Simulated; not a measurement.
## WO3 with fluorine replacing O: gradients before and after relaxing the atoms

Start: a supercell of WO3 (space group Pm-3m) built from a computed structure from the Materials Project (it need not be an observed phase), with all atoms left at the host's positions.

```cif
data_W8O23F
_symmetry_space_group_name_H-M 'P4/mmm'
_symmetry_Int_Tables_number 123
_cell_length_a 7.6124
_cell_length_b 7.6124
_cell_length_c 7.6124
_cell_angle_alpha 90.000
_cell_angle_beta 90.000
_cell_angle_gamma 90.000
loop_
_atom_site_label
_atom_site_type_symbol
_atom_site_symmetry_multiplicity
_atom_site_Wyckoff_symbol
_atom_site_fract_x
_atom_site_fract_y
_atom_site_fract_z
W1 W 2 g 0.0000 0.0000 0.7500
W3 W 4 i 0.0000 0.5000 0.7500
W7 W 2 h 0.5000 0.5000 0.7500
F F 1 a 0.0000 0.0000 0.0000
O10 O 1 b 0.0000 0.0000 0.5000
O11 O 2 f 0.0000 0.5000 0.0000
O12 O 2 e 0.0000 0.5000 0.5000
O15 O 1 c 0.5000 0.5000 0.0000
O16 O 1 d 0.5000 0.5000 0.5000
O17 O 8 s 0.0000 0.2500 0.7500
O21 O 8 t 0.5000 0.2500 0.7500
```

One atom of each set is listed.

Computed with an electronic-structure code: DFT, PBE, plane waves and PAW, scalar-relativistic, 420 eV cutoff, Γ-centred 3×3×3 k-points, Fermi–Dirac smearing 0.01 eV, cell charge +1.

The largest force at the start is 5.7 eV/Å. Relaxing the ions at fixed cell moves them by 0.081 Å at most (atom 1, W) and 0.028 Å rms.

```csv
site,moved (Å),first shell before,first shell after,V_zz before (10²¹ V/m²),η before
W1,0.081,"5 O at 1.90 Å, 1 F at 1.90 Å","5 O at 1.82–1.88 Å, 1 F at 1.98 Å",29.8,0.00
W3,0.003,6 O at 1.90 Å,6 O at 1.90–1.93 Å,-4.38,0.99
W7,0.000,6 O at 1.90 Å,6 O at 1.90–1.91 Å,-1.51,0.00
F,0.000,"2 W at 1.90 Å, angle 180°","2 W at 1.98 Å, angle 180°",11.90,0.00
O10,0.000,"2 W at 1.90 Å, angle 180°","2 W at 1.82 Å, angle 180°",5.56,0.00
O11,0.000,"2 W at 1.90 Å, angle 180°","2 W at 1.90 Å, angle 180°",-2.91,0.82
O12,0.000,"2 W at 1.90 Å, angle 180°","2 W at 1.91 Å, angle 180°",2.92,0.72
O16,0.000,"2 W at 1.90 Å, angle 180°","2 W at 1.90 Å, angle 180°",2.95,0.00
O17,0.036,"2 W at 1.90 Å, angle 180°","2 W at 1.88–1.93 Å, angle 176°",-2.87,0.96
O21,0.007,"2 W at 1.90 Å, angle 180°","2 W at 1.90–1.91 Å, angle 180°",2.94,0.25
```

Question: How do the gradients change?

Answer: 

```json
{"site": "W1", "V_zz after": "32.5", "η after": "0.00", "change of V_zz": "+2.69"}
{"site": "W3", "V_zz after": "11.82", "η after": "0.62", "change of V_zz": "–"}
{"site": "W7", "V_zz after": "-3.38", "η after": "0.00", "change of V_zz": "-1.87"}
{"site": "F", "V_zz after": "13.41", "η after": "0.00", "change of V_zz": "+1.51"}
{"site": "O10", "V_zz after": "4.28", "η after": "0.00", "change of V_zz": "-1.28"}
{"site": "O11", "V_zz after": "-2.97", "η after": "0.77", "change of V_zz": "-0.06"}
{"site": "O12", "V_zz after": "2.84", "η after": "0.96", "change of V_zz": "-0.08"}
{"site": "O16", "V_zz after": "2.88", "η after": "0.00", "change of V_zz": "-0.07"}
{"site": "O17", "V_zz after": "3.22", "η after": "0.88", "change of V_zz": "–"}
{"site": "O21", "V_zz after": "2.88", "η after": "0.34", "change of V_zz": "-0.06"}
```

The largest change of V_zz along a kept axis is on W1, from 29.8 to 32.5. The whole tensor moves most on W3, by 7.46 along its most changed direction. In per cent, |V_zz| changes by +9 to +123 on W, +13 on F, -23 to +2 on O (all sites that start above 0.5, bar those whose gradient vanishes or changes sign or whose main axis turns by over 40°). Where |V_zz| stays above 0.1 and the axes keep their order, η moves most on O12, from 0.72 to 0.96. On W3, O17 the largest principal value lies along another axis in the second run, so the two V_zz can't be compared directly. The table leaves out 1 of the 11 sites, with |V_zz| up to 2.94; their tensors move by 0.06 at most along any direction. The statements above cover all sites.

The defect repeats with the cell of 32 atoms, so it feels its images: sites between two images don't show the values beside a lone defect, and zeros or small values of η there can come from the images' arrangement. O carries a gradient in the pure host already, so the values there aren't the defect's effect alone. This high-symmetry form of WO3 is unstable when cold, to off-centring of W and tilts of the octahedra. The symmetry of the cell holds that distortion back, wholly or in part, and it would change the field gradients, the more the larger the distortion. A uniform background compensates the cell's charge. Without spin–orbit coupling the gradients at and beside W can be off by some per cent, at some sites by more.
Before: The neighbours have not yet relaxed around the defect (largest force 5.7 eV/Å), so the values at and beside it are those of a strained start, not of the defect in a real crystal.
After: The relaxation keeps the site symmetry 4/mmm of the start, so the impurity can't leave its site, and an angle of 180° at it is imposed, not found; a start off the site could end lower.

Cost: of two timed runs behind this (inputs of 32 atoms), the shorter needed 43 s of wall time and the longer 2 min, on one thread of Intel Xeon Platinum 8375C (Ice Lake). Launch command: `dft run input.yaml --threads 1 --pin off --max-ram 3072MiB --backend cpu --events-out ev --progress --plain --runs-dir out`. The machines were shared, and the program was a development build.
